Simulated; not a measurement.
TiPt: stiffness from a series of strains

```xyz
2
Lattice="3.1920 0.0000 0.0000 0.0000 3.1920 0.0000 0.0000 0.0000 3.1920" Properties=species:S:1:pos:R:3 pbc="T T T"
Ti    1.5960    1.5960    1.5960
Pt    0.0000    0.0000    0.0000
```

Atoms are numbered in the order listed.

The geometry is COD entry 1523470, unchecked; take it as a test cell.

No spin–orbit coupling, which matters for the heavy atoms here.

All numbers below come from an electronic-structure code, DFT, PBEsol, all-electron LAPW, scalar-relativistic.

The runs use a Γ-centred 10×10×10 k mesh, Fermi–Dirac smearing of 0.05 eV, basis error target 0.5 meV/atom, no spin polarisation.

The strain is applied along the Cartesian axes of the cell as listed (γ is the engineering shear, twice εxy = εyz = εzx). Fractional coordinates are held (clamped ions).

σ is the change of stress from the unstrained cell, whose pressure is -8.78 GPa (positive in compression); in σ tension is positive, so slopes are stress–strain coefficients at that pressure. In a metal the k mesh adds noise.

Only quantities that a quadratic follows smoothly over the whole series are listed; rougher ones are left out.

```
      γ  σxy (GPa)
-0.0200      -1.03
-0.0100      -0.49
 0.0000       0.00
 0.0200       0.86
```

Q: Fit the series and read off the stiffness at zero strain.

A: Least-squares fits y = p0 + p1 x + p2 x² to the rows give σxy (GPa): p1 = 47.2, p2 = -220. So C44 (clamped ions) = 47 GPa.

Q: One run, at γ = 0.0100, is withheld. Predict its row.

A: The fits give 0.45; the run gave 0.44.

Cost: 5 timed runs behind this (inputs of 2 atoms) needed 34 to 47 s of wall time each (median 44 s), on one thread of Arm Neoverse V2. Launch command: `dft run input.yaml --threads 1 --pin off --max-ram 3072MiB --backend cpu --events-out ev --progress --plain --runs-dir out`. The hosts were shared, and the program was a development build.
